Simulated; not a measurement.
Wanted: the native input for a run.

```yaml
Task: band structure
Functional: r2SCAN
Potentials_or_basis: built-in PAW
Cutoff: "500 eV (not typed: the program's choice for these potentials)"
k_mesh: 12 × 12 × 12
Occupations: fermi-dirac, width 0.05 eV
Spin: no spin polarisation
Path: "[[\"G\", \"X\", \"Y\", \"S\", \"G\", \"Z\", \"S1\", \"N\", \"P\", \"Y1\", \"Z\"], [\"X\", \"P\"]]"
Points_for_each_segment_of_the_path: 14
```

Zr2H2Pd:

```xyz
5
Lattice="-1.5947 1.5947 6.4227 1.5947 -1.5947 6.4227 1.5947 1.5947 -6.4227" Properties=species:S:1:pos:R:3 pbc="T T T"
Pd    0.0000    0.0000    0.0000
Zr    0.0000    0.0000    4.5811
Zr    0.0000    0.0000    8.2642
H     1.5947    0.0000    3.2113
H     0.0000    1.5947    3.2113
```

The cell comes from a database or a generator and needn't be the stable form of this composition.

These files were run (other wordings do the same):

input.yaml

```yaml
crystal:
  lattice:
    - [-1.594715, 1.594715, 6.42269]
    - [1.594715, -1.594715, 6.42269]
    - [1.594715, 1.594715, -6.42269]
  atoms:
    - { symbol: Pd, position: [0.0, 0.0, 0.0] }
    - { symbol: Zr, position: [0.356637, 0.356637, 0.0] }
    - { symbol: Zr, position: [0.643363, 0.643363, 0.0] }
    - { symbol: H, position: [0.25, 0.75, 0.5] }
    - { symbol: H, position: [0.75, 0.25, 0.5] }
hamiltonian:
  xc: r2scan
  pseudopotentials: { kind: paw }
kpoints:
  mp_grid: { grid: [12, 12, 12] }
  band_path:
    path:
      - [[0.0, 0.0, 0.0], [0.0, 0.0, 0.5], [-0.0308249401, 0.0308249401, 0.5], [-0.2654124701, 0.2654124701, 0.2654124701], [0.0, 0.0, 0.0], [0.5, 0.5, -0.5], [0.2654124701, 0.7345875299, -0.2654124701], [0.0, 0.5, 0.0], [0.25, 0.25, 0.25], [0.5, 0.5, -0.0308249401], [0.5, 0.5, -0.5]]
      - [[0.0, 0.0, 0.5], [0.25, 0.25, 0.25]]
    npoints: 14
scf:
  occupations: { method: fermi_dirac, width: 0.05 }
  n_extra_bands: 12
output:
  forces: true
  stress: true
  eigenvalues: true
  fatbands: false
```

Potentials or basis: built-in PAW.

Run with:

```bash
$ dft run input.yaml --threads 2 --pin off --max-ram 5632MiB --backend cpu --events-out ev --progress --plain --runs-dir out
```

Results of the run:

| Item | Value |
| --- | --- |
| Pressure | -2.1 GPa |
| Largest force | 0.005 eV/Å |
| Band gap on the k mesh | none (metal or under the smearing width) |

Caveat: the PAW data sets come from PBE, with cores solved anew for the run's functional, which leaves a small shift of forces and pressure.

Run time: 34 s on 2 threads of Arm Neoverse V1, on a shared host, peak memory 0.68 GiB.
